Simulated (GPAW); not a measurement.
# PbO (Litharge) (P4/nmm) in GPAW: a series of runs, part 2 of 2

GPAW 26.7.0.

## 3. One-shot levels on a semilocal density, r2SCAN

File run.py:

```python
import numpy as np
from ase.dft.bandgap import bandgap
from ase.io import read, write
from ase.units import Ha
from gpaw import GPAW, PW
from gpaw.hybrids.energy import non_self_consistent_energy
from gpaw.new.pw.nschse import non_self_consistent_matrix_elements

atoms = read('PbO.cif')

calc = GPAW(mode=PW(600),
            xc='MGGA_X_R2SCAN+MGGA_C_R2SCAN',
            kpts={'size': (3, 3, 2), 'gamma': True},
            occupations={'name': 'fermi-dirac', 'width': 0.001},
            nbands=33,
            convergence={'density': 1e-06, 'bands': 31},
            symmetry={'point_group': False},
            maxiter=150,
            txt='gpaw.txt')
atoms.calc = calc
energy = atoms.get_potential_energy()
calc.write('gs.gpw')
write('result.traj', atoms)
print(f'Energy: {energy:.6f} eV')
print('Fermi level:', round(calc.get_fermi_level(), 4), 'eV')
print(f'Gap: {bandgap(calc)[0]:.4f} eV, direct: {bandgap(calc, direct=True)[0]:.4f} eV')

calc.write('wfs.gpw', mode='all')
eps = calc.eigenvalues()
free = calc.get_potential_energy(force_consistent=True)
semilocal_x = free + calc.get_xc_difference('MGGA_X_R2SCAN')  # without correlation
exact_x = non_self_consistent_energy(calc, 'EXX').sum()
h_x = non_self_consistent_matrix_elements(GPAW('wfs.gpw').dft, 'MGGA_X_R2SCAN')
h_exx = non_self_consistent_matrix_elements(GPAW('wfs.gpw').dft, 'EXX')
shift = np.einsum('sknn->skn', h_exx - h_x).real * Ha
np.savetxt('shift.dat', shift[..., :31].reshape((-1, 31)), fmt='%.4f')
occupied = eps < calc.get_fermi_level()
for name, a in {'r2SCAN0': 0.25, 'r2SCANh': 0.1, 'r2SCAN50': 0.5, 'r2SCAN-EpsX': 0.16}.items():
    levels = (eps + a * shift)[..., :31]
    gap = levels[~occupied[..., :31]].min() - levels[occupied[..., :31]].max()
    print(f'{name}: share {a}, energy {free + a * (exact_x - semilocal_x):.6f} eV, gap {gap:.4f} eV')
```

File PbO.cif:

```cif
data_PbO
_cell_length_a 3.99000000
_cell_length_b 3.99000000
_cell_length_c 5.01000000
_cell_angle_alpha 90.00000000
_cell_angle_beta 90.00000000
_cell_angle_gamma 90.00000000
_space_group_name_H-M_alt 'P4/nmm'
_space_group_name_Hall 'P 4ab 2ab -1ab'
_space_group_IT_number 129
loop_
_space_group_symop_operation_xyz
'x,y,z'
'-y+1/2,x+1/2,z'
'-x,-y,z'
'y+1/2,-x+1/2,z'
'x+1/2,-y+1/2,-z'
'-y,-x,-z'
'-x+1/2,y+1/2,-z'
'y,x,-z'
'-x+1/2,-y+1/2,-z'
'y,-x,-z'
'x+1/2,y+1/2,-z'
'-y,x,-z'
'-x,y,z'
'y+1/2,x+1/2,z'
'x,-y,z'
'-y+1/2,-x+1/2,z'
loop_
_atom_site_label
_atom_site_type_symbol
_atom_site_symmetry_multiplicity
_atom_site_Wyckoff_symbol
_atom_site_fract_x
_atom_site_fract_y
_atom_site_fract_z
_atom_site_occupancy
Pb1 Pb 2 c 0.5000000000 0.0000000000 0.7600000000 1
O1 O 2 a 0.5000000000 0.5000000000 0.0000000000 1
```

Potentials or basis: GPAW PAW data sets (gpaw-data 1.2.1), pw.

On the command line:

```sh
OMP_NUM_THREADS=1 python run.py
```

gpaw.txt:

```text
__  _  _
 | _ |_)|_||  |
 |__||  | ||/\| - 26.7.0

Input parameters:
  mode=PW(ecut=600.0),
  convergence={'density': 1e-06, 'bands': 31},
  kpts=MonkhorstPack(size=(3, 3, 2), gamma=True),
  maxiter=150,
  nbands=33,
  occupations=Occupations(name='fermi-dirac', width=0.001),
  symmetry=Symmetry(point_group=False),
  xc=XC(name='MGGA_X_R2SCAN+MGGA_C_R2SCAN')

Diagonalizing LCAO Hamiltonian
Converting LCAO to pw mode
   .---------.
  /|         |
 * |         |
 | |  Pb     |
 | |         |
 | |         |
 |Pb---------.
 |/    O    /
 O---------*

Atoms  # Å, Bohr magnetons
|   | symbol |        x |        y |        z |    initial magnetic moments |
|---|--------|----------|----------|----------|-----------------------------|
| 0 |     Pb | 1.995000 | 0.000000 | 3.807600 | ( 0.0000,  0.0000,  0.0000) |
| 1 |     Pb | 0.000000 | 1.995000 | 1.202400 | ( 0.0000,  0.0000,  0.0000) |
| 2 |      O | 1.995000 | 1.995000 | 0.000000 | ( 0.0000,  0.0000,  0.0000) |
| 3 |      O | 0.000000 | 0.000000 | 0.000000 | ( 0.0000,  0.0000,  0.0000) |

Unit cell  # Å
| periodic |        x |        y |        z |  lengths |    angles |
|----------|----------|----------|----------|----------|-----------|
|      yes | 3.990000 | 0.000000 | 0.000000 | 3.990000 | 90.000000 |
|      yes | 0.000000 | 3.990000 | 0.000000 | 3.990000 | 90.000000 |
|      yes | 0.000000 | 0.000000 | 5.010000 | 5.010000 | 90.000000 |

Number of symmetries: 1
Symmetry operations  # r_c * U_cc + t_c -> r_c
|   | kind |            matrix            |
|---|------|------------------------------|
| 0 |  E   |  1, 0, 0,  0, 1, 0,  0, 0, 1 |

BZ-sampling:
  Number of BZ points: 18
  Number of IBZ points: 10

  Monkhorst-Pack size: [3, 3, 2]
  Monkhorst-Pack shift: [0.0, 0.0, 0.25]

K-points  # in reciprocal-cell coordinates
|   |                                coordinates |     weight |
|---|--------------------------------------------|------------|
| 0 | (  0.00000000,   0.00000000,   0.00000000) | 0.05555556 |
| 1 | (  0.00000000,   0.00000000,   0.50000000) | 0.05555556 |
| 2 | (  0.00000000,   0.33333333,   0.00000000) | 0.11111111 |
| 3 | (  0.00000000,   0.33333333,   0.50000000) | 0.11111111 |
| 4 | (  0.33333333,  -0.33333333,   0.00000000) | 0.11111111 |
| 5 | (  0.33333333,  -0.33333333,   0.50000000) | 0.11111111 |
| 6 | (  0.33333333,   0.00000000,   0.00000000) | 0.11111111 |
| 7 | (  0.33333333,   0.00000000,   0.50000000) | 0.11111111 |
| 8 | (  0.33333333,   0.33333333,   0.00000000) | 0.11111111 |
| 9 | (  0.33333333,   0.33333333,   0.50000000) | 0.11111111 |

Plane wave coefficients: 2674
Cutoff: 600.0 eV

Spin-components: 1 (collinear spins)
Bands:           33
Projectors:      22
Spin-degeneracy: 2
Datatype:        complex128

Parallelization:
  kpt:    1
  domain: 1
  band:   1

Density:
  Valence electrons: 40.0
  Components: 1
  Grid points: [24 24 30]
  Charge: 0.0  # |e|

Potential:
  Grid points: [24 24 30]

species:
  Pb:
    name:    Lead
    Z:       82.0
    valence: 14
    core:    68
    charge:  0.0  # [|e|]
    compensation charges:
      type: gauss
      rc: 0.38  # [Å]
      lmax: 2
    cutoffs:
      filter: 2.36  # [Å]
      core: 2.43  # [Å]
    projectors
    | kind |    occ | energy [eV] | rcut [Å] |
    |------|--------|-------------|----------|
    |   6s |  2.000 |     -11.969 |    1.259 |
    |   6p |  2.000 |      -3.506 |    1.275 |
    |   5d | 10.000 |     -21.211 |    1.217 |
    |    s |        |      15.243 |    1.259 |
    |    p |        |      23.705 |    1.275 |
    |    d |        |       6.001 |    1.217 |

    Using partial waves for Pb as LCAO basis

  O:
    name:    Oxygen
    Z:       8.0
    valence: 6
    core:    2
    charge:  0.0  # [|e|]
    compensation charges:
      type: gauss
      rc: 0.21  # [Å]
      lmax: 2
    cutoffs:
      filter: 1.17  # [Å]
      core: 0.83  # [Å]
    projectors
    | kind |    occ | energy [eV] | rcut [Å] |
    |------|--------|-------------|----------|
    |   2s |  2.000 |     -23.961 |    0.688 |
    |   2p |  4.000 |      -9.029 |    0.598 |
    |    s |        |       3.251 |    0.688 |
    |    p |        |      18.182 |    0.598 |
    |    d |        |       0.000 |    0.619 |

    Using partial waves for O as LCAO basis

Reference energy: -1138630.631331  # eV

eigensolver:
  PPCG
  Converge bands: 31
  niter=2

density mixing:
  MSR1-Mixer
  Pratt-step length: 0.05
  Maximum mixing coefficient: 0.75
  Old densities: 10
  SVD Regularization: 0.005
  Good broyden scale: 1.0
  Trust region scale: 1.0
  Backstep threshold: 4.0
  History deletion threshold: 6.0
  Fourier metric: weight=20.0, sigma=0.015

occupation numbers:
  Fermi-Dirac:
    width: 0.0010  # eV

poisson solver:
  ecut: 4800.0  # eV

xc functional:
  name: MGGA_X_R2SCAN+MGGA_C_R2SCAN with 2 nearest neighbor stencil

convergence criteria:
- Maximum integral of absolute [dens]ity change: 1e-06 electrons / valence electron
- Maximum [total energy] change in last 3 cyles: 0.0005 eV / valence electron
- Maximum integral of absolute [eigenst]ate change: 4e-08 eV^2 / valence electron
maximum number of iterations: 150

SCF iterations
|iter     | |      energy | eigst |  dens |
|---------|-|-------------|-------|-------|
|iter:   1| |  -73.258838 | +2.42 |       |
|iter:   2| |  -60.866611 | +0.85 | -0.97 |
|iter:   3| |  -58.651894 | +0.28 | -1.01 |
|iter:   4| |  -58.464099 | -1.07 | -1.43 |
|iter:   5| |  -58.485674 | -1.41 | -1.70 |
|iter:   6| |  -58.484709 | -1.86 | -2.65 |
|iter:   7| |  -58.484898c| -2.51 | -2.93 |
|iter:   8| |  -58.484923c| -3.06 | -3.17 |
|iter:   9| |  -58.484922c| -3.58 | -3.77 |
|iter:  10| |  -58.484922c| -4.16 | -4.54 |
|iter:  11| |  -58.484923c| -5.00 | -5.01 |
|iter:  12| |  -58.484923c| -5.34 | -5.44 |
|iter:  13| |  -58.484923c| -5.95 | -5.80 |
|iter:  14| |  -58.484923c| -6.26 | -6.53c|
|iter:  15| |  -58.484923c| -6.92 | -6.84c|
|iter:  16| |  -58.484923c| -7.27 | -7.33c|
|iter:  17| |  -58.484923c| -7.78c| -7.54c|

Converged in 17 steps
Energy contributions relative to reference atoms: (reference = -1138630.631331)

Energy contributions:
  Kinetic:          57.666592
  Coulomb:         -54.818094
  Zero:             -0.083939
  External:          0.000000
  Xc:              -61.249481
  Entropy:          -0.000000
  Spinorbit:         0.000000
  ----------------------------
  Free energy:     -58.484923
  Extrapolated:    -58.484923

dipole moment: (-27.897115, -27.897115, -28.210231)  # |e|*Ang

Fermi level: 7.060
Eigenvalues  # (at kpt = [0.000, 0.000, 0.000])
| band index |      eig [eV] | occ [0-2] |
|------------|---------------|-----------|
|          0 |       -13.938 |     2.000 |
|        ... |               |           |
|         12 |        -1.806 |     2.000 |
|         13 |        -1.464 |     2.000 |
|         14 |         1.039 |     2.000 |
|         15 |         1.039 |     2.000 |
|         16 |         3.580 |     2.000 |
|         17 |         3.656 |     2.000 |
[... 8 lines left out ...]
|         26 |        13.231 |     0.000 |
|         27 |        14.023 |     0.000 |
|        ... |               |           |
|         32 |        22.462 |     0.000 |

Gap: 2.397 eV
Transition (v -> c):
  (s=0, k=0, n=19, [0.00, 0.00, 0.00]) -> (s=0, k=1, n=20, [0.00, 0.00, 0.50])
Direct/indirect transitions are different
Direct gap: 2.813 eV
Transition at: (s=0, k=0, n=19, [0.00, 0.00, 0.00])
# Writing to gs.gpw (mode='')

# Writing to wfs.gpw (mode='all')
```

stdout:

```text
Energy: -58.484923 eV
Fermi level: 7.0602 eV
Gap: 2.3972 eV, direct: 2.8131 eV
IBZ(<points: 10, symmetries: 1>)
Occupied bands: 20
DFT energy: -58.484922672576296 eV
minus DFT-XC energy: 61.24948125769942 eV
Core-core contribution:         -20367.362
Valence-core contribution:        -362.329
Valence-valence contribution:     -470.946
r2SCAN0: share 0.25, energy -52.295554 eV, gap 3.7917 eV
r2SCANh: share 0.1, energy -56.009175 eV, gap 2.9663 eV
r2SCAN50: share 0.5, energy -46.106185 eV, gap 5.1048 eV
r2SCAN-EpsX: share 0.16, energy -54.523726 eV, gap 3.3077 eV
```

The run converged, but some of its settings lie outside the range that counts as converged, so its numbers aren't taken as properties of the crystal.

What came out:

| Item | Value |
| --- | --- |
| Free energy | -58.4849 eV |
| Band gap on the k mesh | 2.40 eV, indirect (least direct gap 2.81 eV) |

Caveat: the k mesh is coarse (spacing up to 0.63 Å⁻¹), so the values aren't converged; energy and the plain gap are those of the semilocal run; the hybrids' values are one shot on its orbitals and mesh; spin-orbit coupling is left out, which as a rule narrows the gap of such compounds by several tenths of an eV; an odd mesh through Γ misses points on the zone boundary, where band edges often lie.
